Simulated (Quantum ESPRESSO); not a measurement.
## CaSi2: zone-centre phonons under several settings

```
CELL_PARAMETERS angstrom
1.91913 1.10801 5.27851
-1.91913 1.10801 5.27851
0.00000 -2.21602 5.27851
ATOMIC_POSITIONS crystal
Ca 0.00000 0.00000 0.00000
Si 0.19684 0.19684 0.19684
Si 0.80316 0.80316 0.80316
```

The cell is a database's computed one.

All runs used Quantum ESPRESSO 7.5; relaxed cell; no spin polarisation.

| level | potentials | k mesh (s: shifted) | cutoff (eV) | occupations | volume (Å³/atom) | pressure (GPa) | lowest optical mode without the field (cm⁻¹) | highest optical mode without the field (cm⁻¹) |
| --- | --- | --- | --- | --- | --- | --- | --- | --- |
| PBEsol | PseudoDojo 0.4.1 SR PBEsol standard | 7 × 7 × 7 | 925 | cold, width 0.272 eV | 21.86 | 0.0 | 169 | 425 |
| LDA | JTH 2.0 LDA | 8 × 8 × 8 | 490 | cold, width 0.2 eV | ? | -0.1 | ? | ? |

Problem. What stands in the row left open?

Solution. Volume 21.24 Å³/atom; lowest optical mode without the field 176 cm⁻¹; highest optical mode without the field 427 cm⁻¹.

Caveats: the cutoff is low for these files, which shifts pressure and relaxed volume (some runs).

For the row left open. Caveat: the cutoff is low for these files, which shifts pressure and relaxed volume.

Wall time of the runs: PBEsol phonon run, 33 min on one thread of Arm Neoverse V2; LDA phonon run, 34 min on one thread of Arm Neoverse V1. Each time covers all that its run computed. The hosts were shared, so the times are rough.
